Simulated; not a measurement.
A (001) slab of InGaAs₂ (P-4m2 (No. 115)), 8 planes, outer planes As (top) and Ga (bottom), with 8 atoms (In2Ga2As4) in a surface cell of A = 17.174 Å², as cut from the bulk:

```yaml
crystal:
  lattice:
    - [4.14412, 0.00000, 0.00000]
    - [0.00000, 4.14412, 0.00000]
    - [0.00000, 0.00000, 25.44836]
  atoms:
    - { symbol: Ga, position: [0.50000, 0.50000, 0.29471] }
    - { symbol: As, position: [0.00000, 0.50000, 0.34814] }
    - { symbol: In, position: [0.00000, 0.00000, 0.41071] }
    - { symbol: As, position: [0.50000, 0.00000, 0.47329] }
    - { symbol: Ga, position: [0.50000, 0.50000, 0.52671] }
    - { symbol: As, position: [0.00000, 0.50000, 0.58014] }
    - { symbol: In, position: [0.00000, 0.00000, 0.64271] }
    - { symbol: As, position: [0.50000, 0.00000, 0.70529] }
```

The calculation used an electronic-structure code, DFT PBEsol, scalar-relativistic, plane waves, PAW. Cutoff 420 eV; k points 8×8×1 on the computed 8-atom cell (Γ-centred); Gaussian smearing, width 0.10 eV; no spin polarisation. A dipole correction removes the field between periodic images along c.

Against the same 8 atoms in the bulk, the slab as cut lies 3.505 eV higher and the relaxed slab 3.468 eV higher.

(1) Work out the surface energy before and after relaxation.

(2) What is the ideal work of this cut, per area?

## Answers

(1) The slab has two faces, so γ = (E_slab − N·E_bulk)/(2A), the mean of both. As cut: 3.505/(2 × 17.174) = 0.1020 eV/Å², and 1 eV/Å² = 16.02 J/m², so γ = 1.63 J/m². Relaxed: 3.468/(2 × 17.174) = 0.1010 eV/Å² = 1.62 J/m². Relaxation recovers 1.1 % of the cost of cutting.

(2) Griffith's ideal work is 2γ: 3.27 J/m² if the new faces stay rigid, 3.23 J/m² if they relax. Other cuts parallel to this plane can cost less. One thickness was run, 8 planes, so γ can still shift with it.

Wall time of the runs, where recorded: PBEsol single point (2 runs, 4 to 8 atoms), 12 to 98 s each; PBEsol cell relaxation (4 atoms), 3.7 min; PBEsol relaxation (8 atoms), 4 min. They ran on one thread of various AMD EPYC, Arm Neoverse and Intel Xeon processors. Launch command: `dft run input.yaml --threads 1 --pin off --max-ram 2560MiB --backend cpu --events-out ev --progress --plain --runs-dir out`. This isn't a like-for-like benchmark. The hosts were shared, and the program was a development build.
